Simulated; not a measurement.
Runs of the program on Ba2NF. The structure is tetragonal, space group P4/mmm (No. 123). Conventional cell: a = 4.108 Å, b = 4.108 Å, c = 5.599 Å, α = 90.00°, β = 90.00°, γ = 90.00°. Around Ba (site symmetry 4/mmm) lie 2 F at 2.80 Å and 4 N at 2.90 Å. Ba (site symmetry 4/mmm) has 2 N at 2.80 Å and 4 F at 2.90 Å as nearest neighbours. F (site symmetry 4/mmm) is surrounded by 6 Ba at 2.80 to 2.90 Å. N (site symmetry 4/mmm) has 6 Ba at 2.80 to 2.90 Å as nearest neighbours. The cell comes from a database or a generator and needn't be the stable form of this composition.

```tsv
share of exact exchange	mesh quality	gap on the mesh (eV)	pressure (GPa)
0.2	not flagged	0.16	-1.6
0.05	coarse	none	-1.1
0.1	coarse	none	(a)
0.15	coarse	none	(b)
```

Alike in all rows: task single point; level HSE06 form with a typed share of exact exchange; potentials or basis built-in PAW; no spin polarisation; cell as given; k mesh 4 × 4 × 3; cutoff (eV) 420; smearing fermi-dirac 0.05 eV.

Estimate the missing entries.

(a) -1.3; (b) -1.4.

Caveats: some runs use coarse meshes; the PAW data sets come from PBE, with cores solved anew for the run's functional, which leaves a small shift of forces and pressure; the thresholds are loose for stress; odd divisions of the mesh miss points on the zone boundary, where band edges often lie, so the gap on the mesh can be too wide (some runs); spin-orbit coupling is left out, which moves the levels of the heavy elements (some runs).

A k mesh can miss the band edges, and the runs leave out spin-orbit coupling on Ba.

A gap of «none» marks a metal or a gap under the smearing width.

Time and hardware: 4 timed runs behind this (inputs of 4 atoms) needed 33 to 37 s of wall time each, on 2 threads of Intel Xeon at 2.7 GHz. Launch command: `dft run input.yaml --threads 2 --pin off --max-ram 5632MiB --backend cpu --events-out ev --progress --plain --runs-dir out`. The hosts were shared, so the times are rough. The program was a development build.
